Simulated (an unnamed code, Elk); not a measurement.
# Core levels of BeNi

```
CELL_PARAMETERS angstrom
2.58700 0.00000 0.00000
0.00000 2.58700 0.00000
0.00000 0.00000 2.58700
ATOMIC_POSITIONS crystal
Be 0.00000 0.00000 0.00000
Ni 0.50000 0.50000 0.50000
```

Atom numbers follow the list: Be1, Ni2.

Structure from Materials Project entry mp-1033 (possibly hypothetical), not relaxed further.

Spin polarisation is left out, and whether a magnetic state lies lower isn't shown here.

The calculation used Elk 11.2.3 with local patches, DFT, PBE, all-electron APW+lo, Dirac cores, scalar-relativistic bands.

Settings: a Γ-centred 11×11×11 k mesh, Fermi–Dirac smearing of 0.0544 eV, R·Kmax = 8 on the mean sphere radius, lmax = 10, no spin polarisation; the unnamed code's LAPW agrees with Elk's plain run of this crystal in finding no gap (where the two part, Elk's levels and gaps are left out).

Levels are Kohn–Sham eigenvalues in eV below the Fermi level. Cores are solved by the Dirac equation on point nuclei, without Breit or QED terms; the bands are scalar-relativistic. These are initial-state values: measured binding energies are usually larger (except deep s levels of the heaviest atoms), while splittings and shifts carry over better.

Ni2 (sphere radius 2.22 bohr, 27.11 e inside): 1s 8203.0, 2s 974.16, 2p1/2 848.78, 2p3/2 831.29, 3s 103.64

Question: List the core levels of Be1.

Answer: 1s 99.57.

Question: What are the spin–orbit splittings of the core shells of Ni2?

Answer: 2p 17.5 eV.

Shifts from these values (positive: deeper below the Fermi level) under changes of the run:

```
               change  Be1 1s (eV)  Ni2 1s (eV)  Ni2 3s (eV)
volume scaled by 0.95            ?        +0.10            ?
volume scaled by 1.05        +0.10        -0.09        -0.13
```

Question: Give the missing entry: row "volume scaled by 0.95", column "Ni2 3s (eV)".

Answer: +0.14.

Question: Give the missing entry: row "volume scaled by 0.95", column "Be1 1s (eV)".

Answer: -0.09.

Wall-clock times with 2 atoms in the input: unnamed code, 10 s, on one thread of Arm Neoverse N1 (where recorded). The times give a sense of scale. Some hosts were shared, so the times are rough. The unnamed code was a development build.
